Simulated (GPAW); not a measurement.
Set up this calculation in GPAW 26.7.0, as an ASE script.

- Task: single point
- Functional: LDA
- Potentials or basis: the program's PAW data sets (release 1.2.1) made for this functional
- Cutoff: 600 eV
- Basis: pw
- k mesh: 5 × 5 × 5
- Occupations: fermi-dirac, width 0.05 eV
- Spin: no spin polarisation
- Maxiter: 120
- Convergence: default

BaB6:

```
Ba B
1.0
     4.26800    0.00000    0.00000
     0.00000    4.26800    0.00000
     0.00000    0.00000    4.26800
Ba B
1 6
Direct
  0.00000 0.00000 0.00000
  0.50000 0.50000 0.79300
  0.50000 0.50000 0.20700
  0.50000 0.79300 0.50000
  0.79300 0.50000 0.50000
  0.50000 0.20700 0.50000
  0.20700 0.50000 0.50000
```

These files were run (other wordings do the same):

run.py

```python
from ase import Atoms
from ase.dft.bandgap import bandgap
from ase.io import write
from ase.units import GPa
from gpaw import GPAW, PW

atoms = Atoms(['Ba', 'B', 'B', 'B', 'B', 'B', 'B'],
              cell=[[4.268, 0.0, 0.0],
                    [0.0, 4.268, 0.0],
                    [0.0, 0.0, 4.268]],
              scaled_positions=[[0.0, 0.0, 0.0],
                                [0.5, 0.5, 0.793],
                                [0.5, 0.5, 0.207],
                                [0.5, 0.793, 0.5],
                                [0.793, 0.5, 0.5],
                                [0.5, 0.207, 0.5],
                                [0.207, 0.5, 0.5]],
              pbc=True)

calc = GPAW(mode=PW(600),
            xc='LDA',
            kpts={'size': (5, 5, 5), 'gamma': True},
            occupations={'name': 'fermi-dirac', 'width': 0.05},
            nbands=29,
            maxiter=120,
            txt='gpaw.txt')
atoms.calc = calc
energy = atoms.get_potential_energy()
forces = atoms.get_forces()
stress = atoms.get_stress()
calc.write('gs.gpw')
write('result.traj', atoms)
print(f'Energy: {energy:.6f} eV')
print('Forces (eV/A):')
print(forces.round(4))
print('Stress (GPa):', (stress / GPa).round(3))
print('Fermi level:', round(calc.get_fermi_level(), 4), 'eV')
print(f'Gap: {bandgap(calc)[0]:.4f} eV, direct: {bandgap(calc, direct=True)[0]:.4f} eV')
```

Potentials or basis: the program's PAW data sets (release 1.2.1) made for this functional, pw.

Run with:

```console
$ OMP_NUM_THREADS=1 python run.py
```

Results of the run:

| Quantity | Value |
| --- | --- |
| Pressure | -5.4 GPa |
| Largest force | 0.214 eV/Å |
| Band gap on the k mesh | 0.08 eV, direct |

Caveat: the cutoff is short for stress and forces, so pressures can be off by a GPa or more; spin-orbit coupling is left out, which moves the levels of the heavy elements; an odd mesh through Γ misses points on the zone boundary, where band edges often lie.

It took 11 s on 1 thread of Arm Neoverse V2, with other jobs on the host, peak memory 0.17 GiB.
